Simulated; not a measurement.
**How far is PAW off for TiNi?**

```
Ti Ni
1.0
     2.98807    0.00000    0.00000
     0.00000    2.98807    0.00000
     0.00000    0.00000    2.98807
Ti Ni
1 1
Direct
  0.50000 0.50000 0.50000
  0.00000 0.00000 0.00000
```

Atoms are numbered in the order listed.

Conventional cell: a = 2.988 Å, b = 2.988 Å, c = 2.988 Å, α = 90.00°, β = 90.00°, γ = 90.00°. Ti (atom 1) has 8 Ni at 2.59 Å as nearest neighbours. Ni (atom 2) has 8 Ti at 2.59 Å as nearest neighbours.

Structure from Materials Project entry mp-571 (possibly hypothetical), not relaxed further.

Spin polarisation is left out, and whether a magnetic state lies lower isn't shown here.

Levels of theory: DFT, r2SCAN, PAW with the program's default frozen-core files, scalar-relativistic; DFT, r2SCAN, all-electron PAW with datasets made for the crystal, scalar-relativistic; DFT, r2SCAN, all-electron LAPW, scalar-relativistic.

For PAW: a Γ-centred 14×14×14 k mesh, Fermi–Dirac smearing of 0.05 eV, cutoff 500 eV, no spin polarisation; the PAW files were made with PBE, and the program remakes their frozen cores for this functional. The crystal-made all-electron datasets (AE datasets) take a cutoff of 280 eV at this cell. LAPW targets a basis error of 1 meV/atom. The runs share mesh, smearing and spin set-up. Plane-wave (PAW) pressures include the program's estimate of the Pulay term.

Stress and pressure are positive in compression.

Levels count from the Fermi level.

```csv
quantity,PAW,AE datasets,LAPW
pressure (GPa),0.10,0.12,0.10
highest filled level at R (eV),-1.284,-1.283,-1.283
lowest empty level at R (eV),3.327,3.325,3.325
highest filled level at Γ (eV),-2.066,-2.063,-2.063
lowest empty level at Γ (eV),0.540,0.540,0.540
highest filled level at M (eV),-0.743,-0.742,-0.742
lowest empty level at M (eV),0.295,0.292,0.291
```

Timing: 3 timed runs behind this (inputs of 2 atoms) took 15 to 24 s of wall time each, on one thread (processor not recorded). Launch command: `dft run input.yaml --threads 1 --pin off --max-ram 2048MiB --backend cpu --events-out ev --progress --plain --runs-dir out`. The program was a development build.
